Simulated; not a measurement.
Compressing NiS: a fit and a missing row

NiS, R3m, a = 9.409 Å, c = 3.094 Å. The structure is a COD entry; whether it is the stable form wasn't checked. The program: PBEsol, PAW, 420 eV, Γ-centred 12×12×12 mesh on 6 atoms, Gaussian smearing 0.10 eV; no spin polarisation. Shape and atoms are relaxed at each volume; pressure is positive in compression.

| V (Å³/atom) | P (GPa) |
| --- | --- |
| 11.596 | ? |
| 11.991 | 17.43 |
| 12.386 | 10.56 |
| 12.782 | 4.82 |
| 13.177 | 0.01 |
| 13.572 | -3.98 |
| 13.968 | -7.29 |
| 14.495 | -10.80 |

Task: Take V0 = 13.177 Å³/atom, count pressures from its P0 = 0.01 GPa, fit the third-order Birch–Murnaghan form to the other rows, and predict the missing pressure.

Result: With the Eulerian strain f = ½[(V0/V)^(2/3) − 1] and y = (P − P0)/[3f(1 + 2f)^(5/2)], the form is the line y = B0 + 1.5 B0 (B0′ − 4) f. Rows (f, y): 0.03245, 152.9; 0.02107, 150.5; 0.01025, 148.7; -0.00975, 143.3; -0.01906, 140.7; -0.03079, 137.2. Means f = 0.0006950, y = 145.55; Σ(Δf)² = 0.003005, ΣΔfΔy = 0.7466; the slope is their ratio. y = 145.4 + 248.4 f GPa, so B0 = 145.4 GPa and B0′ = 4 + 2 × (248.4)/(3 × 145.4) = 5.14. At V = 11.596, f = 0.04447, y = 156.45 and P = 25.84 GPa. The run gave 25.65 GPa, so the fit is 0.19 GPa too high, a small miss on the scale of the series.

Cost: 8 runs of about 18 core-minutes in all, on Intel Xeon 6975P-C (Granite Rapids) (shared hosts).